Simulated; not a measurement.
Method: DFT PBE, scalar-relativistic, plane waves, PAW. All cells share a 420 eV cutoff and Γ-centred k meshes spaced at most about 0.3 Å⁻¹ (about 0.25 or finer for metals, 2π included). Collinear spin in cells that started with moments and kept them past the coarse steps, no spin elsewhere.

All energies are static (0 K, no zero-point motion).

Two relaxed structures of TiBr₃:

A. (site moments Ti 0.5 μB)

```cif
data_structure
_symmetry_space_group_name_H-M 'P-6m2'
_symmetry_Int_Tables_number 187
_cell_length_a 7.9099
_cell_length_b 7.9099
_cell_length_c 3.3210
_cell_angle_alpha 90.000
_cell_angle_beta 90.000
_cell_angle_gamma 120.000
_cell_volume 179.94
loop_
_atom_site_label
_atom_site_type_symbol
_atom_site_symmetry_multiplicity
_atom_site_Wyckoff_symbol
_atom_site_fract_x
_atom_site_fract_y
_atom_site_fract_z
_atom_site_occupancy
Ti1 Ti 1 b 0.00000 0.00000 0.50000 1
Br1 Br 3 j 0.14468 0.85532 0.00000 1
```

B. (site moments Ti 0.8 μB)

```cif
data_structure
_symmetry_space_group_name_H-M 'Cmmm'
_symmetry_Int_Tables_number 65
_cell_length_a 5.1338
_cell_length_b 14.5636
_cell_length_c 3.6686
_cell_angle_alpha 90.000
_cell_angle_beta 90.000
_cell_angle_gamma 90.000
_cell_volume 274.29
loop_
_atom_site_label
_atom_site_type_symbol
_atom_site_symmetry_multiplicity
_atom_site_Wyckoff_symbol
_atom_site_fract_x
_atom_site_fract_y
_atom_site_fract_z
_atom_site_occupancy
Ti1 Ti 2 d 0.00000 0.00000 0.50000 1
Br1 Br 4 i 0.50000 0.37412 0.00000 1
Br2 Br 2 c 0.50000 0.00000 0.50000 1
```

**Question.** Which is lower in energy, and by how much?

**Answer.** They are level within the accuracy (under 1 meV/atom apart). A has space group P-6m2 (No. 187), 45.0 Å³/atom and no gap on its mesh; B has space group Cmmm (No. 65), 34.3 Å³/atom and no gap. Counting Br atoms around Ti (those within 1.25 times the shortest such distance or 1.15 times the sum of covalent radii), A and B both have Ti 6. Both come from invented guesses. A third cell relaxed alike, in R-3 (a cell as deposited in COD), lies 65 meV/atom below the lower of the two.

For metals, differences of a few meV/atom aren't resolved. No dispersion correction is applied, so the spacing and binding between layers, chains or molecules are poorly described (P-6m2, Cmmm), and this can change margins and order among such cells. In such compounds of Ti a zero gap at this level may well be an artefact, since no Hubbard U is applied. Another magnetic order may lie lower. Cells relaxed within their symmetry can be saddle points.

Time and hardware: 3 of the runs behind this (PBE cell relaxation; inputs of 4 to 8 atoms) took 1.9 to 8.3 min of wall time each, on one thread of Arm Neoverse V2. Launch command: `dft run input.yaml --threads 1 --pin off --max-ram 2560MiB --backend cpu --events-out ev --progress --plain --runs-dir out`. The hosts were shared, so the times are rough. The program was a development build.
